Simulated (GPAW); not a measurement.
# TiS2 (P-3m1) in GPAW: a series of runs, part 2 of 2

GPAW 26.7.0. The steps go on from the part before.

## Step 3: Fermi surface, optPBE-vdW

Input file run.py:

```python
import json
import numpy as np
from ase.dft.bandgap import bandgap
from ase.io import read, write
from gpaw import GPAW, PW

atoms = read('POSCAR')

calc = GPAW(mode=PW(510),
            xc={'name': 'optPBE-vdW', 'backend': 'libvdwxc'},
            kpts={'size': (5, 5, 3), 'gamma': True},
            occupations={'name': 'fermi-dirac', 'width': 0.01},
            nbands=24,
            convergence={'density': 1e-05, 'energy': 1e-05},
            maxiter=150,
            txt='gpaw.txt')
atoms.calc = calc
energy = atoms.get_potential_energy()
forces = atoms.get_forces()
calc.write('gs.gpw')
write('result.traj', atoms)
print(f'Energy: {energy:.6f} eV')
print('Forces (eV/A):')
print(forces.round(4))
print('Fermi level:', round(calc.get_fermi_level(), 4), 'eV')
print(f'Gap: {bandgap(calc)[0]:.4f} eV, direct: {bandgap(calc, direct=True)[0]:.4f} eV')

size = (8, 8, 6)
dense = calc.fixed_density(kpts={'size': size, 'gamma': True}, update_fermi_level=True,
                           convergence={'bands': 'CBM+2.0', 'eigenstates': 1e-7}, txt='dense.txt')
ef = dense.get_fermi_level()
index = np.round(dense.get_bz_k_points() * size).astype(int) % size
recip = 2 * np.pi * atoms.cell.reciprocal()
sheets = []
for s, e_kn in enumerate(dense.eigenvalues()):
    for n in range(e_kn.shape[1] - 2):
        if e_kn[:, n].min() < ef < e_kn[:, n].max():
            e = np.empty(size)
            e[tuple(index.T)] = e_kn[dense.get_bz_to_ibz_map(), n] - ef
            de = np.array([(np.roll(e, -1, c) - np.roll(e, 1, c)) * size[c] / 2 for c in range(3)])
            v = np.linalg.norm(np.einsum('vc,cxyz->vxyz', np.linalg.inv(recip), de), axis=0)
            w = np.exp(-(e / 0.1)**2) / (0.1 * np.pi**0.5)
            sheets.append({'spin': s, 'band': n, 'filled': (e < 0).mean(), 'dos': w.mean(), 'bottom': e.min(), 'top': e.max(),
                           'velocity': (w * v).sum() / w.sum() * 1.519267e5, 'slice': e[:, :, 0].round(3).tolist()})
            print(f'spin {s} band {n}: filled share {sheets[-1]["filled"]:.3f}, from {e.min():.3f} to {e.max():.3f} eV,',
                  f'{w.mean():.3f} states/eV, mean velocity {sheets[-1]["velocity"]:.3e} m/s')
print('Fermi level on the dense mesh:', round(ef, 4), 'eV,', len(sheets), 'sheets')
json.dump({'ef': ef, 'sheets': sheets}, open('fermi.json', 'w'))
```

Input file POSCAR:

```
TiS2
1.0
    3.4120000000      0.0000000000      0.0000000000
   -1.7060000000      2.9548786777      0.0000000000
    0.0000000000      0.0000000000      5.6950000000
Ti S
1 2
Direct
    0.0000000000      0.0000000000      0.0000000000
    0.6666666667      0.3333333333      0.7500000000
    0.3333333333      0.6666666667      0.2500000000
```

Potentials or basis: GPAW PAW data sets (gpaw-data 1.2.1), pw.

Started as:

```console
$ OMP_NUM_THREADS=1 python run.py
```

gpaw.txt:

```text
__  _  _
 | _ |_)|_||  |
 |__||  | ||/\| - 26.7.0

Input parameters:
  mode=PW(ecut=510.0),
  convergence={'density': 1e-05, 'energy': 1e-05},
  kpts=MonkhorstPack(size=(5, 5, 3), gamma=True),
  maxiter=150,
  nbands=24,
  occupations=Occupations(name='fermi-dirac', width=0.01),
  xc=XC(name='optPBE-vdW', backend='libvdwxc')

Diagonalizing LCAO Hamiltonian
Converting LCAO to pw mode

            S

         S

       Ti

Atoms  # Å, Bohr magnetons
|   | symbol |         x |        y |        z |    initial magnetic moments |
|---|--------|-----------|----------|----------|-----------------------------|
| 0 |     Ti |  0.000000 | 0.000000 | 0.000000 | ( 0.0000,  0.0000,  0.0000) |
| 1 |      S |  1.706000 | 0.984960 | 4.271250 | ( 0.0000,  0.0000,  0.0000) |
| 2 |      S | -0.000000 | 1.969919 | 1.423750 | ( 0.0000,  0.0000,  0.0000) |

Unit cell  # Å
| periodic |         x |        y |        z |  lengths |     angles |
|----------|-----------|----------|----------|----------|------------|
|      yes |  3.412000 | 0.000000 | 0.000000 | 3.412000 |  90.000000 |
|      yes | -1.706000 | 2.954879 | 0.000000 | 3.412000 |  90.000000 |
|      yes |  0.000000 | 0.000000 | 5.695000 | 5.695000 | 120.000000 |

Number of symmetries: 12
Symmetry operations  # r_c * U_cc + t_c -> r_c
|    | kind |            matrix            |
|----|------|------------------------------|
|  0 |  σ   |  1, 1, 0,  0,-1, 0,  0, 0, 1 |
|  1 |  S6  |  1, 1, 0, -1, 0, 0,  0, 0,-1 |
|  2 |  E   |  1, 0, 0,  0, 1, 0,  0, 0, 1 |
|  3 |  C2  |  1, 0, 0, -1,-1, 0,  0, 0,-1 |
|  4 |  C2  |  0, 1, 0,  1, 0, 0,  0, 0,-1 |
|  5 |  C3  |  0, 1, 0, -1,-1, 0,  0, 0, 1 |
|  6 |  S6  |  0,-1, 0,  1, 1, 0,  0, 0,-1 |
|  7 |  σ   |  0,-1, 0, -1, 0, 0,  0, 0, 1 |
|  8 |  σ   | -1, 0, 0,  1, 1, 0,  0, 0, 1 |
|  9 |  i   | -1, 0, 0,  0,-1, 0,  0, 0,-1 |
| 10 |  C3  | -1,-1, 0,  1, 0, 0,  0, 0, 1 |
| 11 |  C2  | -1,-1, 0,  0, 1, 0,  0, 0,-1 |

BZ-sampling:
  Number of BZ points: 75
  Number of IBZ points: 12

  Monkhorst-Pack size: [5, 5, 3]
  Monkhorst-Pack shift: [0, 0, 0]

K-points  # in reciprocal-cell coordinates
|     |                                coordinates |     weight |
|-----|--------------------------------------------|------------|
|   0 | (  0.00000000,   0.00000000,   0.00000000) | 0.01333333 |
|   1 | (  0.00000000,   0.00000000,   0.33333333) | 0.02666667 |
|   2 | (  0.20000000,   0.00000000,  -0.33333333) | 0.08000000 |
|   3 | (  0.20000000,   0.00000000,   0.00000000) | 0.08000000 |
|   4 | (  0.20000000,   0.00000000,   0.33333333) | 0.08000000 |
|   5 | (  0.40000000,  -0.20000000,   0.00000000) | 0.08000000 |
|   6 | (  0.40000000,  -0.20000000,   0.33333333) | 0.16000000 |
|   7 | (  0.40000000,   0.00000000,  -0.33333333) | 0.08000000 |
|   8 | (  0.40000000,   0.00000000,   0.00000000) | 0.08000000 |
|   9 | (  0.40000000,   0.00000000,   0.33333333) | 0.08000000 |
| ... |                                            |            |
|  11 | (  0.40000000,   0.40000000,   0.33333333) | 0.16000000 |

Plane wave coefficients: 1523
Cutoff: 510.0 eV

Spin-components: 1 (collinear spins)
Bands:           24
Projectors:      16
Spin-degeneracy: 2
Datatype:        complex128

Parallelization:
  kpt:    1
  domain: 1
  band:   1

Density:
  Valence electrons: 24.0
  Components: 1
  Grid points: [18 18 30]
  Charge: 0.0  # |e|

Potential:
  Grid points: [18 18 30]

species:
  Ti:
    name:    Titanium
    Z:       22.0
    valence: 12
    core:    10
    charge:  0.0  # [|e|]
    compensation charges:
      type: gauss
      rc: 0.38  # [Å]
      lmax: 2
    cutoffs:
      filter: 2.23  # [Å]
      core: 1.02  # [Å]
    projectors
    | kind |    occ | energy [eV] | rcut [Å] |
    |------|--------|-------------|----------|
    |   3s |  2.000 |     -62.623 |    1.270 |
    |   4s |  2.000 |      -4.466 |    1.270 |
    |   3p |  6.000 |     -38.862 |    1.058 |
    |   4p |  0.000 |      -1.466 |    1.058 |
    |   3d |  2.000 |      -4.258 |    1.058 |
    |    d |        |      22.953 |    1.058 |

    Using partial waves for Ti as LCAO basis

  S:
    name:    Sulfur
    Z:       16.0
    valence: 6
    core:    10
    charge:  0.0  # [|e|]
    compensation charges:
      type: gauss
      rc: 0.24  # [Å]
      lmax: 2
    cutoffs:
      filter: 1.77  # [Å]
      core: 1.66  # [Å]
    projectors
    | kind |    occ | energy [eV] | rcut [Å] |
    |------|--------|-------------|----------|
    |   3s |  2.000 |     -17.254 |    0.974 |
    |   3p |  4.000 |      -7.008 |    0.979 |
    |    s |        |       9.957 |    0.974 |
    |    p |        |      20.203 |    0.979 |
    |    d |        |       0.000 |    0.900 |

    Using partial waves for S as LCAO basis

Reference energy: -44939.254077  # eV

eigensolver:
  PPCG
  Converge bands: occupied
  niter=2

density mixing:
  MSR1-Mixer
  Pratt-step length: 0.05
  Maximum mixing coefficient: 0.75
  Old densities: 10
  SVD Regularization: 0.005
  Good broyden scale: 1.0
  Trust region scale: 1.0
  Backstep threshold: 4.0
  History deletion threshold: 6.0
  Fourier metric: weight=20.0, sigma=0.015

occupation numbers:
  Fermi-Dirac:
    width: 0.0100  # eV

poisson solver:
  ecut: 4080.0  # eV

xc functional:
  name: vdW-optPBE with libvdwxc
  Mode: serial
  Semilocal: GGA_X_OPTPBE_VDW+LDA_C_PW with 2 nearest neighbor stencil
  Corresponding non-local functional: vdW-DF
  Local blocksize: 36 x 36 x 60
  PAW datasets: PBE

convergence criteria:
[... 6 lines left out ...]
|iter     | |      energy | eigst |  dens |
|---------|-|-------------|-------|-------|
|iter:   1| |  -46.916184 | -0.01 |       |
|iter:   2| |  -46.649161 | -1.97 | -1.03 |
|iter:   3| |  -46.136693 | -1.60 | -1.10 |
|iter:   4| |  -46.158743 | -2.99 | -1.53 |
|iter:   5| |  -46.190053 | -2.97 | -1.71 |
|iter:   6| |  -46.169688 | -3.14 | -1.74 |
|iter:   7| |  -46.168251 | -4.22 | -2.30 |
|iter:   8| |  -46.168191 | -5.46 | -3.11 |
|iter:   9| |  -46.168195c| -6.84 | -3.70 |
|iter:  10| |  -46.168194c| -7.54c| -4.32 |
|iter:  11| |  -46.168195c| -8.09c| -4.87 |
|iter:  12| |  -46.168195c| -8.78c| -5.39c|

Converged in 12 steps
Energy contributions relative to reference atoms: (reference = -44939.254077)

Energy contributions:
  Kinetic:          27.593826
  Coulomb:         -28.748603
  Zero:             -0.178932
  External:          0.000000
  Xc:              -44.833905
  Entropy:          -0.001163
  Spinorbit:         0.000000
  ----------------------------
  Free energy:     -46.168776
  Extrapolated:    -46.168195

dipole moment: (-5.437628, -9.418248, -18.151988)  # |e|*Ang

Fermi level: 5.838
Eigenvalues  # (at kpt = [0.000, 0.000, 0.000])
| band index |      eig [eV] | occ [0-2] |
|------------|---------------|-----------|
|          0 |       -51.928 |     2.000 |
|        ... |               |           |
|          2 |       -28.129 |     2.000 |
|          3 |       -28.129 |     2.000 |
|          4 |        -7.880 |     2.000 |
|          5 |        -6.219 |     2.000 |
|          6 |         0.541 |     2.000 |
|          7 |         3.027 |     2.000 |
[... 8 lines left out ...]
|         16 |         9.168 |     0.000 |
|         17 |        12.040 |     0.000 |
|        ... |               |           |
|         23 |        18.204 |     0.000 |

No gap
No difference between direct/indirect transitions

Forces  # eV/Ang
|       x |        y |        z |
|---------|----------|----------|
| 0.00000 | -0.00000 |  0.00000 |  # Ti   0
| 0.00000 |  0.00000 | -0.11099 |  # S    1
| 0.00000 | -0.00000 |  0.11099 |  # S    2

# Writing to gs.gpw (mode='')
```

Run time: 26 s. Hardware: 1 thread of Arm Neoverse V2, shared host; peak memory 0.22 GiB.

What came out:

| Quantity | Value |
| --- | --- |
| Free energy | -46.1688 eV |
| Largest force | 0.111 eV/Å |
| Band gap on the k mesh | none (metal or under the smearing width) |

Forces on the atoms (eV/Å):
```
Ti   0.000  0.000  0.000
S    0.000  0.000 -0.111
S    0.000  0.000  0.111
```

Caveat: the k mesh is coarse (spacing up to 0.43 Å⁻¹), so the values aren't converged; the PAW data sets were made with another functional, which shifts forces and pressure a little.
